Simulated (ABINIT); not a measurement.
A run of ABINIT 10.8.3 (patched build) is set up as follows.

File run.abi:

```
pp_dirpath "./"
pseudos "Ca.upf, C.upf"

acell 4.164421934 4.164421934 4.164421934 Angstrom
rprim
    -0.4587457660     0.4587457660     0.7609892538
     0.4587457660    -0.4587457660     0.7609892538
     0.4587457660     0.4587457660    -0.7609892538
ntypat 2
znucl 20 6
natom 3
typat 1 2 2
xred
     0.0000000000     0.0000000000     0.0000000000
     0.4004627900     0.4004627900     0.0000000000
     0.5995372100     0.5995372100     0.0000000000
chkprim 0
chksymtnons 0
tolsym 1.0e-6

ecut 1115.666836 eV

kptopt 1
ngkpt 8 8 8
nshiftk 1
shiftk 0.0 0.0 0.0

ixc -116133

nband 13
occopt 3
tsmear 0.05 eV

nstep 100
tolvrs 1.0e-10

iomode 3
prtwf 0
prtden 0
prteig 0
prtebands 0
enunit 1
```

Potentials or basis: PseudoDojo NC SR PBEsol v0.4.1 standard.

Run with:

```sh
$ abinit run.abi > log 2>&1
```

**Question.** Predict the pressure.

**Answer.** -0.1 GPa.

**Question.** Estimate the band gap on the k mesh.

**Answer.** 1.04 eV, indirect (least direct gap 2.15 eV).

A k mesh can miss the band edges.

Run time: a run of the PBEsol single point behind this (3 atoms in its input) took 1.9 min (wall time) on one thread of Arm Neoverse V1. The host was shared with other jobs, which can slow a run.
